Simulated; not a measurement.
# IrO2: stress in a strained cell

IrO2 is deformed so: equal xx and yy strain of -2 %. What stress and forces result, by LAPW, PAW and all-electron datasets made for the crystal?

Computed with an electronic-structure code (DFT PBEsol, scalar-relativistic, unless a step's input says otherwise).

## 1. The system as given

It takes space group P4_2/mnm (No. 136, tetragonal). Conventional cell: a = 4.499 Å, b = 4.499 Å, c = 3.146 Å, α = 90.00°, β = 90.00°, γ = 90.00°. Ir (site symmetry mmm) is surrounded by 6 O at 1.98 Å. Around O (site symmetry m2m) lie 3 Ir at 1.98 Å.

As a file:

```cif
data_structure
_symmetry_space_group_name_H-M 'P 1'
_symmetry_Int_Tables_number 1
_cell_length_a 4.4990
_cell_length_b 4.4990
_cell_length_c 3.1460
_cell_angle_alpha 90.000
_cell_angle_beta 90.000
_cell_angle_gamma 90.000
_cell_volume 63.68
loop_
_atom_site_label
_atom_site_type_symbol
_atom_site_fract_x
_atom_site_fract_y
_atom_site_fract_z
_atom_site_occupancy
Ir1 Ir 0.00000 0.00000 0.00000 1
Ir2 Ir 0.50000 0.50000 0.50000 1
O1 O 0.31100 0.31100 0.00000 1
O2 O 0.18900 0.81100 0.50000 1
O3 O 0.68900 0.68900 0.00000 1
O4 O 0.81100 0.18900 0.50000 1
```

Atoms are numbered in the order of the input: Ir1, Ir2, O3, O4, O5, O6.

## 2. After the deformation

Space group P4_2/mnm before, P4_2/mnm after.

## 3. LAPW, all electrons

Input file input.yaml:

```yaml
crystal:
  lattice:
    - [4.40902, 0.0, 0.0]
    - [0.0, 4.40902, 0.0]
    - [0.0, 0.0, 3.146]
  atoms:
    - { symbol: Ir, position: [0.0, 0.0, 0.0] }
    - { symbol: Ir, position: [0.5, 0.5, 0.5] }
    - { symbol: O, position: [0.311, 0.311, 0.0] }
    - { symbol: O, position: [0.189, 0.811, 0.5] }
    - { symbol: O, position: [0.689, 0.689, 0.0] }
    - { symbol: O, position: [0.811, 0.189, 0.5] }
kpoints:
  mp_grid: { grid: [8, 8, 11] }
  band_path:
    path:
      - [0.0, 0.0, 0.0]
      - [0.0, 0.5, 0.0]
      - [0.5, 0.5, 0.0]
      - [0.0, 0.0, 0.0]
      - [0.0, 0.0, 0.5]
      - [0.0, 0.5, 0.5]
      - [0.5, 0.5, 0.5]
      - [0.0, 0.0, 0.5]
      - [0.0, 0.5, 0.0]
    npoints: 5
scf:
  occupations: { method: fermi_dirac, width: 0.05 }
hamiltonian:
  xc: pbesol
  pseudopotentials: { kind: all_electron, lapw: { basis_error: 0.0005 } }
output:
  forces: true
  stress: true
  eigenvalues: true
```

The run is started by

```
$ dft run input.yaml --threads 2 --pin off --max-ram 8192MiB --backend cpu --events-out ev --progress --plain --runs-dir out
```

Log, shortened:

```text
LAPW: plane waves up to 11.655 Å⁻¹, error target 5.0e-4 eV per atom; small_component_spin mean_spin; O in spheres of 0.838 Å, 8 of its electrons in bands, Dirac shells []; Ir in spheres of 1.101 Å, 49 of its electrons in bands, Dirac shells []
[...]
Pseudopotentials: kind: all_electron
Pseudopotential: Ir, LAPW, valence charge 49, Koelling and Harmon's equation, gaussian nucleus
Pseudopotential: O, LAPW, valence charge 8, Koelling and Harmon's equation, gaussian nucleus
Functional definition: PBEsol
[...]
Crystal: 6 atoms, lattice volume = 61.157 Å³
Basis set: ecut = 517.5424292941981 eV, 1607 PW (Γ), exchange–correlation at level 2
Bands: 78, of which v1, the nominal top of the filled ones, is band 65 counted from 1 (64 counted from 0)
Symmetry: 16 space group operations
Space group: P42/mnm (ITA 136), of the structure as read, at distance tolerance 3.9e-5 Å
k-points: 90 of 704
[...]
SCF iter   1: F=—  HF=-977944.937221 eV  |F-HF|=—  |Δ(HF+E_count)|=         —  Δρ=1.19e-1  dr2=8.01e0  ethr=6.16e-3  ⟨swp⟩=2.0  Hψ=44382  notcnv=0
[...]
the basis was enlarged: its passes take 2.2 MiB over the memory plan, 2 of 2 planned eigensolver slots
[...]
SCF iter   8: F=-977941.656365 eV  HF=-977941.656365 eV  |F-HF|=7.05e-8  |Δ(HF+E_count)|=   1.95e-6  Δρ=1.72e-5  dr2=8.14e-8  ethr=2.51e-9  ⟨swp⟩=2.4  Hψ=20720  notcnv=0
[...]
NSCF: frozen V_eff on 41 k-points
SCF converged after 8 iterations
Free energy (F): -977941.656365 eV
[...]
E sigma→0 (E₀):  -977941.645555 eV
Entropy (-TS):   -0.021620 eV (-3.603 meV/atom)
Fermi energy:    18.322908 eV
[...]
--- Forces (eV/Å), atoms counted from 1 ---
  atom   1  Ir     0.00000000    -0.00000000     0.00000000
  atom   2  Ir     0.00000000     0.00000000     0.00000000
  atom   3  O     -0.24896688    -0.24896688     0.00000000
  atom   4  O      0.24896688    -0.24896688     0.00000000
  atom   5  O      0.24896688     0.24896688     0.00000000
  atom   6  O     -0.24896688     0.24896688     0.00000000
[...]
--- Stress (GPa, compression-positive) ---
        9.165777       0.000000       0.000000
        0.000000       9.165777       0.000000
        0.000000       0.000000      10.370190
  P = ⅓ Tr σ = 9.5672 GPa (95.672 kbar)
--- Band table (eV; the first three rows and the last of 90) ---
[...]
```

It took 2.5 min on 2 threads of Arm Neoverse V2, shared host; peak memory 1.7 GiB.

This run gives: pressure 9.57 GPa; no gap; largest force 0.352 eV/Å.

## 4. Frozen-core PAW

Input file input.yaml:

```yaml
crystal:
  lattice:
    - [4.40902, 0.0, 0.0]
    - [0.0, 4.40902, 0.0]
    - [0.0, 0.0, 3.146]
  atoms:
    - { symbol: Ir, position: [0.0, 0.0, 0.0] }
    - { symbol: Ir, position: [0.5, 0.5, 0.5] }
    - { symbol: O, position: [0.311, 0.311, 0.0] }
    - { symbol: O, position: [0.189, 0.811, 0.5] }
    - { symbol: O, position: [0.689, 0.689, 0.0] }
    - { symbol: O, position: [0.811, 0.189, 0.5] }
kpoints:
  mp_grid: { grid: [8, 8, 11] }
scf:
  occupations: { method: fermi_dirac, width: 0.05 }
hamiltonian:
  xc: pbesol
  pseudopotentials: { kind: paw }
output:
  forces: true
  stress: true
  eigenvalues: true
  efg: { contact_densities: true }
  write_density: true
  write_potential: true
  elf: true
  volumetric_format: npy
```

The run is started by

```
$ dft run input.yaml --threads 2 --pin off --max-ram 8192MiB --backend cpu --events-out ev --progress --plain --runs-dir out
```

Log:

```text
Ir: output.efg is read without spin–orbit coupling, which moves field gradients at and beside such atoms by some per cent and up to a factor of two; PAW files take it under magnetization.noncollinear and magnetization.spin_orbit
Engine: dft
Pseudopotentials: kind: paw
Pseudopotential: Ir, paw, valence charge 17, recommended cutoff 420 eV (normal)
Pseudopotential: O, paw, valence charge 6, recommended cutoff 420 eV (normal)
[... 1 set-up line as earlier in the session ...]
  exchange = pbesol_x
  correlation = pbesol_c
Crystal: 6 atoms, lattice volume = 61.157 Å³
Basis set: ecut = 420 eV, 1211 PW (Γ), exchange–correlation on 60×60×48 points (8 copies of the dense FFT grid, shifted against one another)
Bands: 35, of which v1, the nominal top of the filled ones, is band 29 counted from 1 (28 counted from 0)
[... 2 set-up lines as earlier in the session ...]
k-points: 90 of 704
Non-local potential: Ir, projectors of the file, l = 0: 3, l = 1: 2, l = 2: 2, l = 3: 1
Non-local potential: O, projectors of the file, l = 0: 2, l = 1: 2, l = 2: 1
PAW form: soft (Blöchl's): semilocal exchange-correlation on the pseudo side does not see the compensation charge
PAW frozen core: Ir, regenerated for the run's functional, and the local potential with it (the file was generated under x = pbe(κ = 0.804, μ = 0.2195149727645171), c = pbe(β = 0.06672455060314922))
PAW frozen core: O, regenerated for the run's functional, and the local potential with it (the file was generated under x = pbe(κ = 0.804, μ = 0.2195149727645171), c = pbe(β = 0.06672455060314922))
PAW one-centre angular grid: Ir, 590 points (default); XC on 64 Gauss nodes
PAW one-centre angular grid: O, 110 points (default); XC on 64 Gauss nodes
Initial density: superposition of atomic densities (neutral atoms: chi_scale 0, normalization atom), corrected by the library's trained network
Initial wavefunctions: pseudopotential atomic-orbital guess
Functional: x = pbesol(κ = 0.804, μ = 0.12345679012345678), c = pbesol(β = 0.046)
SCF iter   1: F=—  HF=-25836.507736 eV  |F-HF|=—  |Δ(HF+E_count)|=         —  Δρ=1.98e-2  dr2=1.85e-1  ethr=1.77e-3  ⟨swp⟩=5.9  Hψ=11988  notcnv=0  defer=1
preconditioner: auto → LDOS  [metal: Δε(μ)=0.009 eV  Ē_g=11.483 eV  σ=0.050 eV  W_gap=0.05  n_scr=18 (ndim 8)  ℏωp=30.8 eV  f_vac=0.022  D(μ)=2.68/eV (n_scr^D=18)  β→1.0]
SCF iter   2: F=—  HF=-25836.472900 eV  |F-HF|=—  |Δ(HF+E_count)|=   3.48e-2  Δρ=1.13e-2  dr2=2.89e-2  ethr=3.19e-4  ⟨swp⟩=2.0  Hψ=6179  notcnv=0  defer=79
SCF iter   3: F=—  HF=-25836.464412 eV  |F-HF|=—  |Δ(HF+E_count)|=   8.49e-3  Δρ=3.41e-3  dr2=5.50e-3  ethr=4.98e-5  ⟨swp⟩=2.0  Hψ=5416  notcnv=0  defer=79
SCF iter   4: F=—  HF=-25836.463340 eV  |F-HF|=—  |Δ(HF+E_count)|=   1.07e-3  Δρ=7.43e-4  dr2=2.97e-4  ethr=9.48e-6  ⟨swp⟩=2.4  Hψ=4721  notcnv=0  defer=79
SCF iter   5: F=—  HF=-25836.463269 eV  |F-HF|=—  |Δ(HF+E_count)|=   7.16e-5  Δρ=1.06e-4  dr2=3.45e-6  ethr=5.13e-7  ⟨swp⟩=2.3  Hψ=4848  notcnv=0  defer=79
SCF iter   6: F=—  HF=-25836.463338 eV  |F-HF|=—  |Δ(HF+E_count)|=   6.89e-5  Δρ=1.77e-5  dr2=8.50e-8  ethr=1.72e-10  ⟨swp⟩=11.1  Hψ=23173  notcnv=0
SCF iter   7: F=-25836.463338 eV  HF=-25836.463338 eV  |F-HF|=1.05e-9  |Δ(HF+E_count)|=   2.37e-8  Δρ=3.24e-6  dr2=4.66e-9  ethr=1.47e-10  ⟨swp⟩=5.7  Hψ=19220  notcnv=0
SCF 1 converged in 7 iterations: F = -25836.463338 eV  dr2 = 4.66e-9
SCF converged after 7 iterations
Free energy (F): -25836.463338 eV
Harris-Foulkes:  -25836.463338 eV  (|F-HF|=1.05e-9)
Internal energy: -25836.441717 eV  (E = F + TS)
E sigma→0 (E₀):  -25836.452527 eV
Entropy (-TS):   -0.021621 eV (-3.603 meV/atom)
Fermi energy:    15.421410 eV
--- Per-component energies (eV) ---
  E_band       = -418.311747
  E_kinetic    = 1945.685214
  E_local      = -4324.743256  (includes V_loc(G=0)·N_el)
  E_nonlocal   = 347.338019
  E_hartree    = 1596.383788
  E_xc         = -820.128123
  E_vxc        = -967.878090  (∫ρ·V_xc dr)
  E_paw        = -18787.131663  (= ΣΔE_a)
  E_vpaw       = -611.487936  (= ΣTr[D̂ρ^β])
  E_aug_tail   = 0.010100  (compensation charges beyond the density's cutoff)
  E_ewald      = -5794.527517
  E_core_change = 0.671721  (= ΣΔE_core)
  E_smearing   = -0.021621  (= −TS)
  E_closure    = -0.000000  (closes the sum)
  Σ components = -25836.463338   (vs F -25836.463338, Δ=0.00e0)
--- Forces (eV/Å), atoms counted from 1 ---
  atom   1  Ir     0.00000000    -0.00000000     0.00000000
  atom   2  Ir     0.00000000     0.00000000     0.00000000
  atom   3  O     -0.24527714    -0.24527714     0.00000000
  atom   4  O      0.24527714    -0.24527714     0.00000000
  atom   5  O      0.24527714     0.24527714     0.00000000
  atom   6  O     -0.24527714     0.24527714     0.00000000
  max |Σ_I F_I| component: 2.78e-17 eV/Å
--- Stress (GPa, compression-positive) ---
        9.116398       0.000000       0.000000
        0.000000       9.116398       0.000000
        0.000000       0.000000      10.266566
  P = ⅓ Tr σ = 9.4998 GPa (94.998 kbar)
--- PAW observables at the nuclei: V_zz in 10²¹ V/m², potentials from the cell's mean, atoms counted from 1 ---
  atom   1  Ir V_zz =   -13.028830   η = 0.7348   by run symmetry: allowed
            electrostatic potential = -15784.195262 V   contact ρ = 11152037.767736 e/Å³
  atom   2  Ir V_zz =   -13.028830   η = 0.7348   by run symmetry: allowed
            electrostatic potential = -15784.195262 V   contact ρ = 11152037.767736 e/Å³
  atom   3  O  V_zz =    -9.235777   η = 0.1127   by run symmetry: allowed
            electrostatic potential = -630.160710 V   contact ρ = 2142.806672 e/Å³
  atom   4  O  V_zz =    -9.235777   η = 0.1127   by run symmetry: allowed
            electrostatic potential = -630.160710 V   contact ρ = 2142.806672 e/Å³
  atom   5  O  V_zz =    -9.235777   η = 0.1127   by run symmetry: allowed
            electrostatic potential = -630.160710 V   contact ρ = 2142.806672 e/Å³
  atom   6  O  V_zz =    -9.235777   η = 0.1127   by run symmetry: allowed
            electrostatic potential = -630.160710 V   contact ρ = 2142.806672 e/Å³
--- Band table (eV; the first three rows and the last of 90) ---
  k-point 0: bands = ["-78.0843", "-78.0821", "-35.0750", "-35.0750", "-35.0113", "-34.9902", "-34.7851", "-34.7851", "-6.3085", "-5.0191", "-3.6639", "-3.6639", "4.9992", "5.2065", "6.8402", "6.8402", "6.9743", "9.8279", "10.2343", "10.2343", "11.5039", "12.2681", "12.2681", "12.7028", "12.8085", "12.8085", "12.8843", "12.9654", "13.2074", "16.3975", "16.7732", "19.7875", "19.9518", "19.9518", "21.4702"]
  k-point 1: bands = ["-78.0840", "-78.0819", "-35.0742", "-35.0742", "-35.0209", "-35.0006", "-34.7839", "-34.7839", "-6.2192", "-4.9654", "-3.7207", "-3.7207", "5.1159", "5.2941", "6.9193", "6.9193", "7.0633", "9.4921", "10.2949", "10.2949", "10.9676", "11.7088", "11.7088", "12.7246", "13.0177", "13.0638", "13.2960", "13.3963", "13.3963", "16.5973", "16.6805", "19.6831", "19.6831", "20.0082", "21.2801"]
  k-point 2: bands = ["-78.0832", "-78.0813", "-35.0719", "-35.0719", "-35.0465", "-35.0288", "-34.7805", "-34.7805", "-5.9676", "-4.8269", "-3.8687", "-3.8687", "5.4535", "5.5381", "7.1318", "7.1318", "7.3274", "8.7425", "10.0509", "10.4089", "10.4089", "11.0760", "11.0760", "12.2435", "13.2084", "13.3868", "13.4963", "14.1538", "14.1538", "16.4146", "17.1000", "19.1094", "19.1094", "20.2158", "21.1698"]
  k-point 89: bands = ["-78.0801", "-78.0801", "-35.1236", "-35.1236", "-35.0655", "-35.0655", "-34.7702", "-34.7702", "-4.5717", "-4.5717", "-4.4397", "-4.4397", "6.6074", "6.6074", "6.9724", "6.9724", "7.5679", "7.5679", "9.5782", "9.5782", "10.7902", "10.7902", "11.8698", "11.8698", "13.3884", "13.3884", "14.0967", "14.0967", "14.9145", "14.9145", "17.7865", "17.7865", "18.8389", "18.8389", "24.3774"]
```

It took 7.3 s on 2 threads of Arm Neoverse V2, shared host; peak memory 0.45 GiB.

Result: pressure 9.50 GPa; no gap; largest force 0.347 eV/Å; Vzz Ir1 -13.03 (η = 0.73), O3 -9.24 (η = 0.11) (10²¹ V/m²).

Density in a lattice plane of the grid's cell (edges 4.41 and 4.41 Å, at 0.000 of the third edge), which holds Ir and O.

Ten even steps from '0' (0.05 e/Å³) to '9' (9.02 e/Å³):
```
998521000000000000012579
876310000000000000001357
443110000000000011111123
111000000000001233211011
000000000000012566531000
000000000000013677641000
000000000000013577631000
000000000000012344321000
000000000000000111100000
000000000000000000000000
000000111100000000000000
000012344321000000000000
000013677531000000000000
000014677631000000000000
000013566521000000000000
111011233210000000000011
432111111000000000001134
875310000000000000001367
997521000000000000012589
999631000000000000013699
```
Columns run along the first of these edges and rows up along the second, over one cell in 24 and 20 even steps from the bottom left corner. Atoms in the plane (fractional): Ir at (0.00, 0.00), O at (0.31, 0.31), O at (0.69, 0.69).

ELF in the same plane.

Ten even steps from '0' (0.02) to '9' (0.84):
```
568886431000001222235776
888875421000135665322467
888754310001468998752246
666543200002689999986324
344321000014799876898522
222210000013799633699742
110000000002688755799842
000000000001368888999741
000012332110136889998520
000256776421012467765200
002589998863101123321000
014799988886310000000000
124899755788620000000001
224799633699731000001222
322589867899741000012344
642368999998620000234566
864225789986410001345788
876422356653100012457888
567753222210000013468886
347875321000000012357874
```
Columns run along the first of these edges and rows up along the second, over one cell in 24 and 20 even steps from the bottom left corner. Atoms in the plane (fractional): Ir at (0.00, 0.00), O at (0.31, 0.31), O at (0.69, 0.69).

Both are smooth fields of the valence electrons: close to the nuclei they are not physical.

Outside the cores ELF peaks at 0.84 beside O, off the lines to its neighbours, 0.5 Å from O; 0.83 in the shell around O, 0.6 Å from O; 0.83 on the O–Ir line, 0.6 Å from O.

(Part 1 of 2 ends here.)
